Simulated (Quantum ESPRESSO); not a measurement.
MnAu:

```
CELL_PARAMETERS angstrom
3.18872 0.00000 0.00000
0.00000 3.18872 0.00000
0.00000 0.00000 3.30986
ATOMIC_POSITIONS crystal
Au 0.00000 0.00000 0.00000
Mn 0.50000 0.50000 0.50000
```

The cell comes from a database or a generator and needn't be the stable form of this composition.

Base run:

| Item | Value |
| --- | --- |
| Program | Quantum ESPRESSO 7.5 |
| Functional | PBEsol |
| Potentials or basis | GBRV 1.5 PBEsol |
| Cutoff | 612 eV |
| Density cutoff | 4898 eV |
| k mesh | 8 × 8 × 8 |
| Occupations | fermi-dirac, width 0.05 eV |
| Spin | collinear spin, ferromagnetic start |
| Starting moments | [0.0, 4.0] μB |

Its results: band gap on the k mesh none (metal or under the smearing width); pressure -7.9 GPa; net moment 4.14 μB per cell; site moments Au +0.08; Mn +3.96 μB.

Question: After a change of settings the same cell gave: band gap on the k mesh none (metal or under the smearing width); pressure 1.8 GPa; net moment 4.59 μB per cell; site moments Au +0.05; Mn +4.39 μB. Which change was it?
A. potentials or basis from GBRV 1.5 PBEsol to PseudoDojo 0.4.1 SR PBEsol standard; cutoff from 612 eV to 1306 eV; density cutoff from 4898 eV to 5225 eV; k mesh from 8 × 8 × 8 to 7 × 7 × 7; hubbard projectors from ortho-atomic to none; valence electrons from 26 to 34
B. hubbard terms from none to Au d U = 3 eV, Mn d U = 3 eV
C. hubbard terms from none to Au d U = 1 eV, Mn d U = 1 eV

Answer: B.

Caveats: the U is typed as a test and isn't derived for this compound (some runs).

Not every run made on this cell is shown here.

Wall times with 2 atoms in the input: PBEsol single point, 33 s on 2 MPI ranks of Arm Neoverse V2; PBEsol+U single point (7 runs), 34 to 40 s each on 2 MPI ranks of Arm Neoverse V2; PBEsol band structure, 2.9 min on 2 MPI ranks of Intel Xeon Platinum 8375C (Ice Lake). The times give a sense of scale, and aren't a controlled comparison. The hosts were shared with other jobs.
